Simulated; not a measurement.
## TiO2 with sulfur replacing O: Gradients around a point defect

Defect: sulfur replacing O, neutral cell, 36 atoms; a supercell of TiO2 (rutile type, P4_2/mnm) built from an entry of the Crystallography Open Database (COD), with the ions relaxed around the defect (PBE).

Space group Pmm2 (No. 25); a = 6.4944, b = 8.8722, c = 6.4944 Å.

| site | Wyckoff | site symmetry | x | y | z |
| --- | --- | --- | --- | --- | --- |
| Ti1 | 1a | mm2 | 0.0000 | 0.0000 | 0.9590 |
| Ti2 | 2g | m.. | 0.0000 | 0.3339 | 0.0078 |
| Ti4 | 1c | mm2 | 0.5000 | 0.0000 | 0.5028 |
| Ti5 | 2h | m.. | 0.5000 | 0.3337 | 0.5024 |
| Ti7 | 2g | m.. | 0.0000 | 0.1834 | 0.5299 |
| Ti8 | 1b | mm2 | 0.0000 | 0.5000 | 0.4881 |
| Ti10 | 2h | m.. | 0.5000 | 0.1677 | 0.9977 |
| Ti11 | 1d | mm2 | 0.5000 | 0.5000 | 0.0055 |
| S | 1a | mm2 | 0.0000 | 0.0000 | 0.2887 |
| O14 | 2g | m.. | 0.0000 | 0.3287 | 0.3062 |
| O16 | 1c | mm2 | 0.5000 | 0.0000 | 0.8059 |
| O17 | 2h | m.. | 0.5000 | 0.3397 | 0.8071 |
| O19 | 4i | 1 | 0.3053 | 0.1687 | 0.5139 |
| O20 | 2f | .m. | 0.3039 | 0.5000 | 0.4933 |
| O22 | 4i | 1 | 0.8039 | 0.1704 | 0.9770 |
| O23 | 2f | .m. | 0.8039 | 0.5000 | 0.0120 |
| O25 | 1a | mm2 | 0.0000 | 0.0000 | 0.6761 |
| O26 | 2g | m.. | 0.0000 | 0.3512 | 0.7016 |
| O28 | 1c | mm2 | 0.5000 | 0.0000 | 0.1981 |
| O29 | 2h | m.. | 0.5000 | 0.3274 | 0.1981 |

One atom of each set is listed; the run and its k-mesh use a cell of 36 atoms with edges of 6.49, 6.49, 8.87 Å.

Level of theory: DFT, PBE, plane waves and PAW, scalar-relativistic, 420 eV cutoff, Γ-centred 3×3×2 k-points, Fermi–Dirac smearing 0.01 eV.

Conventions: |V_zz| ≥ |V_yy| ≥ |V_xx|, η = (V_xx − V_yy)/V_zz, C_Q = eQV_zz/h.

Moments used: Q(33S) = -69.40 mb; Q(47Ti) = 302.0 mb; Q(17O) = -25.58 mb.

The last gradient column comes from a run on the pure host: its own cell of 6 atoms at the same lattice, PBE, 7×7×11 k-points, ions relaxed with PBE. Small differences can come from the two k-meshes. Its pressure is 5 GPa.

Q: What gradients do the nuclei at and around the defect feel?

A: The run is not spin-polarised.

| site | atoms alike | distance (Å) | to the next image (Å) | V_zz (10²¹ V/m²) | η | C_Q (MHz) | V_zz (η) in the pure host |
| --- | --- | --- | --- | --- | --- | --- | --- |
| S | 1 | 0.00 | 6.49 | -2.24 | 0.01 | 3.75 | O 2.39 (1.00) |
| Ti1 | 1 | 2.14 | 4.35 | -7.09 | 0.35 | -51.8 | -1.99 (0.09) |
| Ti7 | 2 | 2.26 | 5.19 | -4.92 | 0.20 | -35.9 | -1.99 (0.09) |
| O25 | 1 | 2.52 | 3.98 | -1.98 | 0.50 | 1.23 | 2.39 (1.00) |
| O22 | 4 | 2.83 | 4.89 | -2.44 | 0.96 | 1.51 | 2.39 (1.00) |
| O19 | 4 | 2.88 | 4.97 | 2.50 | 0.97 | -1.55 | 2.39 (1.00) |
| O17 | 2 | 5.42 | 5.42 | -2.55 | 0.93 | 1.57 | 2.39 (1.00) |
| Ti11 | 1 | 5.80 | 5.80 | -1.95 | 0.17 | -14.2 | -1.99 (0.09) |

The nearest sites are listed, then the nearest (where missing) and the farthest of each element: 8 of 20 sites, with |V_zz| up to 3.10 on the others.

Against the pure host, among the host's own atoms, the gradient tensor moves most on Ti1 at 2.14 Å, by 8.17 along its most changed direction (V_zz from -1.99 to -7.09, now along another axis); on Ti11, the farthest listed (5.80 Å), it moves by 0.10. On Ti1, O25, O22 and O17 the largest value lies along another axis than in the host, so the two V_zz can't be compared directly.

The impurity has 3 Ti at 2.14–2.26 Å.

The defect repeats with the cell of 36 atoms, so it feels its images. O17 and Ti11 lie about as near to a second image as to the first, so V_zz and η there (zeros too) aren't those beside a lone defect. The relaxation keeps the site symmetry mm2 of the start, so the impurity can move only along its axis; a start off the site could end lower. The cell keeps the host's lattice, and with the defect in it the PBE pressure is 12 GPa. Where η is near 1 the sign of V_zz means little.

Timing: of two timed runs behind this (inputs of 6 to 36 atoms), the shorter took 16 s of wall time and the longer 6.9 min, on one thread of Arm Neoverse V1 or Arm Neoverse V2. Launch command: `dft run input.yaml --threads 1 --pin off --max-ram 3072MiB --backend cpu --events-out ev --progress --plain --runs-dir out`. The machines were shared, and the program was a development build.
